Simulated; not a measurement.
**Response of MnV to small distortions**

```xyz
2
Lattice="2.9000 0.0000 0.0000 0.0000 2.9000 0.0000 0.0000 0.0000 2.9000" Properties=species:S:1:pos:R:3 pbc="T T T"
Mn    0.0000    0.0000    0.0000
V     1.4500    1.4500    1.4500
```

Atom numbers follow the list: Mn1, V2.

The conventional cell has a = 2.900 Å, b = 2.900 Å, c = 2.900 Å, α = 90.00°, β = 90.00°, γ = 90.00°. Mn (atom 1) is surrounded by 8 V at 2.51 Å. V (atom 2) has 8 Mn at 2.51 Å as nearest neighbours.

The geometry is COD entry 1522977, unchecked; take it as a test cell.

Method: DFT, PBE, PAW with the program's default frozen-core files, scalar-relativistic.

The runs use a Γ-centred 11×11×11 k mesh, Fermi–Dirac smearing of 0.05 eV, cutoff 420 eV, spin-polarised from start moments Mn1 4, V2 1.5 μB (the moments died away, and the run ended non-magnetic).

The unchanged cell is at -6.78 GPa.

In a metal, stresses and small energies carry noise from the k mesh.

x, y and z are the Cartesian axes of the cell as listed; fractional coordinates follow a strain, and an engineering shear is twice the off-diagonal strain component.

Problem. One change gave: energy change +2.9 meV/atom; stress change (xx, yy, zz, yz, xz, xy) 0.13, 0.13, 0.16, 0.00, 0.00, 2.64 GPa, compression positive. Which change was it?
A. z strained by +3 % at fixed volume
B. xy engineering shear strain of -3 %
C. atom 1 (Mn) moved by (0.0000, 0.0000, 0.0500) Å

Solution. B. For z strained by +3 % at fixed volume: energy change +17.3 meV/atom; stress change (xx, yy, zz, yz, xz, xy) 5.32, 5.32, -9.69, 0.00, 0.00, 0.00 GPa, compression positive. For atom 1 (Mn) moved by (0.0000, 0.0000, 0.0500) Å: energy change +3.3 meV/atom; stress change (xx, yy, zz, yz, xz, xy) 0.16, 0.16, 0.19, 0.00, 0.00, 0.00 GPa, compression positive; change of the force on Mn1 (0.000, 0.000, -0.264) eV/Å.

Problem. What force constant does this one finite step give for Mn1 along its displacement (all its periodic images move with it)?

Solution. k = −ΔF·u/|u|² = 5.29 eV/Å², so the force pulls the atom back.

Run times: 4 timed runs behind this (inputs of 2 atoms) took 19 to 33 s of wall time each, on one thread (processor not recorded). The program was a development build.
